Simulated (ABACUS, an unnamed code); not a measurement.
This is a calculation of NbRu for the unnamed code. The cell comes from a database or a generator and needn't be the stable form of this composition.

File input.yaml:

```yaml
crystal:
  lattice:
    - [2.328933252, -1.637125, 0.0]
    - [2.328933252, 1.637125, 0.0]
    - [-0.0144865691, 0.0, 4.2370870204]
  atoms:
    - { symbol: Ru, position: [0.5, 0.5, 0.5] }
    - { symbol: Nb, position: [0.0, 0.0, 0.0] }
kpoints:
  mp_grid: { grid: [10, 10, 6] }
scf:
  occupations: { method: fermi_dirac, width: 0.05 }
hamiltonian:
  xc: pbesol
  pseudopotentials: { kind: all_electron, lapw: { basis_error: 0.001 } }
output:
  forces: true
  stress: true
  eigenvalues: true
  populations: true
```

Potentials or basis: all-electron LAPW, scalar-relativistic.

Command:

```console
$ dft run input.yaml --threads 1 --pin off --max-ram 3072MiB --backend cpu --events-out ev --progress --plain --runs-dir out
```

**Question.** Translate it to ABACUS 3.10.1. Potentials or basis there: PseudoDojo NC SR 0.4.1 PBEsol standard, plane waves, cutoff 1143 eV.

**Answer.** As run (cutoffs and basis follow the program's own potentials, and thresholds, step limits or extra output files can differ):

The input INPUT:

```
INPUT_PARAMETERS
suffix              NbRu
calculation         scf
basis_type          pw
pseudo_dir          ./
symmetry            1
dft_functional      pbesol
ecutwfc             84
pseudo_rcut         7
nspin               1
nbands              19
ks_solver           dav
smearing_method     fd
smearing_sigma      0.00367493
scf_thr             1e-08
scf_nmax            100
mixing_type         broyden
mixing_beta         0.7
cal_force           1
cal_stress          1
kpar                4
```

Contents of STRU:

```
ATOMIC_SPECIES
Ru 101.0700 Ru.upf
Nb 92.9064 Nb.upf

LATTICE_CONSTANT
1.8897261246

LATTICE_VECTORS
2.3289332520 -1.6371250000 0.0000000000
2.3289332520 1.6371250000 0.0000000000
-0.0144865691 0.0000000000 4.2370870204

ATOMIC_POSITIONS
Direct

Ru
0.0
1
0.5000000000 0.5000000000 0.5000000000 1 1 1

Nb
0.0
1
0.0000000000 0.0000000000 0.0000000000 1 1 1
```

File KPT:

```
K_POINTS
0
Gamma
10 10 6 0 0 0
```

Potentials or basis: PseudoDojo NC SR 0.4.1 PBEsol standard, plane waves.

Command:

```bash
$ OMP_NUM_THREADS=1 mpirun -np 4 abacus > log
```

Both were run:

|  | unnamed code | ABACUS |
| --- | --- | --- |
| Pressure | -10.2 GPa | -10.0 GPa |

Where the unnamed code's input types no cutoff or centring, it takes its own default and a Γ-centred mesh.

The cell lies far from this level's equilibrium.

Pressure is positive in compression.

Wall time with 2 atoms in the input: PBEsol single point in the unnamed code, 43 s on one thread, on AMD EPYC 7R43 (Zen 3). The hosts were shared with other jobs. The unnamed code was a development build.
